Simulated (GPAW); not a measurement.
A run of GPAW 26.7.0 is set up as follows.

Contents of run.py:

```python
import json
import numpy as np
from ase import Atoms
from ase.calculators.mixing import SumCalculator
from ase.constraints import FixSymmetry
from ase.io import read, write
from ase.optimize import BFGS
from dftd4.ase import DFTD4
from phonopy import Phonopy
from phonopy.structure.atoms import PhonopyAtoms
from gpaw import GPAW, PW, setup_paths

setup_paths.insert(0, '.')

atoms = read('POSCAR')
atoms.set_initial_magnetic_moments([0.0, 2.0, 2.0, 2.0, 2.0, 2.0])

calc = GPAW(mode=PW(510),
            xc='AM05',
            kpts={'size': (5, 5, 6), 'gamma': True},
            occupations={'name': 'fermi-dirac', 'width': 0.05},
            nbands=54,
            convergence={'density': 1e-06, 'eigenstates': 1e-09},
            maxiter=150,
            txt='gpaw.txt')
atoms.calc = SumCalculator([calc, DFTD4(method='am05')])
atoms.set_constraint(FixSymmetry(atoms))
BFGS(atoms, trajectory='relax.traj', logfile='-').run(fmax=0.005, steps=40)
atoms.set_constraint()
energy = atoms.get_potential_energy()
forces = atoms.get_forces()
stress = atoms.get_stress()
calc.write('gs.gpw')
write('result.traj', atoms)
print('Cell:', atoms.cell.cellpar().round(4))
print(atoms.get_scaled_positions().round(5))

def force_constants(scale):
    unit = PhonopyAtoms(symbols=atoms.get_chemical_symbols(), cell=atoms.cell[:] * scale**(1 / 3),
                        scaled_positions=atoms.get_scaled_positions(),
                        magnetic_moments=atoms.get_initial_magnetic_moments())
    ph = Phonopy(unit, supercell_matrix=np.diag([1, 1, 1]), primitive_matrix=np.eye(3), symprec=1e-4)
    ph.generate_displacements(distance=0.03)
    forces = []
    for i, sc in enumerate(ph.supercells_with_displacements):
        a = Atoms(sc.symbols, cell=sc.cell, scaled_positions=sc.scaled_positions, pbc=True,
                  magmoms=sc.magnetic_moments)
        c = GPAW(mode=PW(510),
                 xc='AM05',
                 kpts={'size': (5, 5, 6), 'gamma': True},
                 occupations={'name': 'fermi-dirac', 'width': 0.05},
                 nbands=54,
                 convergence={'density': 1e-06, 'eigenstates': 1e-09},
                 maxiter=150,
                 txt=f'disp-{scale:.3f}-{i:02d}.txt')
        a.calc = SumCalculator([c, DFTD4(method='am05')])
        f = a.get_forces()
        forces.append(f - f.mean(axis=0))
        print(f'displacement {i}: drift', f.mean(axis=0).round(5), flush=True)
    ph.forces = forces
    ph.produce_force_constants()
    ph.symmetrize_force_constants()
    return ph

qpoints = [[0.0, 0.0, 0.0]]
results = {}
for scale in [1.0]:
    ph = force_constants(scale)
    ph.run_qpoints(qpoints)
    nu = ph.qpoints.frequencies * 33.35641  # THz to cm^-1
    results[f'{scale:.3f}'] = nu.tolist()
    for qp, f in zip(qpoints, nu):
        print(scale, np.round(qp, 4), f.round(2))
json.dump(results, open('phonons.json', 'w'))
```

POSCAR

```
YCo5
1.0
    4.9420000000      0.0000000000      0.0000000000
   -2.4710000000      4.2798975455      0.0000000000
    0.0000000000      0.0000000000      3.9760000000
Y Co
1 5
Direct
    0.0000000000      0.0000000000      0.0000000000
    0.0000000000      0.5000000000      0.5000000000
    0.5000000000      0.5000000000      0.5000000000
    0.5000000000      0.0000000000      0.5000000000
    0.6666666667      0.3333333333      0.0000000000
    0.3333333333      0.6666666667      0.0000000000
```

Potentials or basis: PAW data sets generated in the run's folder for this functional, pw.

Command:

```console
$ gpaw-setup -f AM05 Co Y
$ OMP_NUM_THREADS=1 python run.py
```

What does it give for the highest phonon frequency at Γ?

263 cm⁻¹.

Predict the dispersion energy per atom.

-0.209 eV.

Predict the net moment.

7.20 μB per cell.

Predict the band gap on the k mesh.

none (metal or under the smearing width).

Stress tensor (GPa, compression positive):
```
-15.08   0.00   0.00
  0.00 -15.08   0.00
  0.00   0.00 -16.26
```

Caveat: the cell is more than 3 GPa from zero pressure, which shifts response properties; the cutoff is short for stress and forces, so pressures can be off by a GPa or more; pairwise dispersion overbinds metals, which lowers pressure and volume.

Run time: the AM05+D4 phonon run behind this took 47 min (wall time) on one thread of Arm Neoverse V1. The host was shared with other jobs, which can slow a run.
